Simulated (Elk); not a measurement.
An Elk run on V with settings drawn from a wide range, so not all are converged; totals and levels move with the basis, and no second program has checked them. Method: DFT, Wu-Cohen GGA, all-electron APW+lo, Dirac cores, scalar-relativistic bands (Elk 11.2.3 with local patches). Elk's input is in atomic units.

Command: `OMP_NUM_THREADS=1 elk` The run took 43 s on 1 thread of AMD EPYC 7R13 Processor (Zen 3), on a shared host, peak memory 0.1 GiB.

```
tasks
  0
  110
  115
  10
  21

xctype
  26

rgkmax
  8

gmaxvr
  12

lmaxapw
  12

lmaxo
  8

lmaxi
  2

nrmtscf
  2

nempty
  6

epspot
  1e-07

epsengy
  0.0001

maxscl
  100

swidth
  0.001

stype
  3

lradstp
  2

mixtype
  3

hmaxvr
  6

tforce
  .false.

sppath
  './'

avec
  4.92140260201 0.00000000000 0.00000000000
  -2.46070130100 4.26205967559 0.00000000000
  0.00000000000 0.00000000000 8.92581143459

atoms
  1
  'V.in'
  2
  0.666666666667 0.333333333333 0.750000000000   0.000 0.000 0.000
  0.333333333333 0.666666666667 0.250000000000   0.000 0.000 0.000

ngridk
  12 12 6

wplot
  120 100 1
  -0.55 0.3

plot1d
  9 30
  0.0000000000 0.0000000000 0.0000000000
  0.5000000000 0.0000000000 0.0000000000
  0.3333333333 0.3333333333 0.0000000000
  0.0000000000 0.0000000000 0.0000000000
  0.0000000000 0.0000000000 0.5000000000
  0.5000000000 0.0000000000 0.5000000000
  0.3333333333 0.3333333333 0.5000000000
  0.0000000000 0.0000000000 0.5000000000
  0.5000000000 0.0000000000 0.5000000000
```

Muffin-tin radii in the species files: V 2.15 bohr.

The cell is the one relaxed in the Materials Project (mp-2647074), not relaxed further here; entries there can be hypothetical.

Problem. What does the run give?

Solution. It converged; total energy -1897.9239 Ha, charge error 0.0001 e; sphere charges V1 21.08, V2 21.08 e; gap none; V1 core levels 1s 5355.5, 2s 595.9, 2p1/2 501.6, 2p3/2 494.5 eV below the Fermi level; 15 SCF iterations.
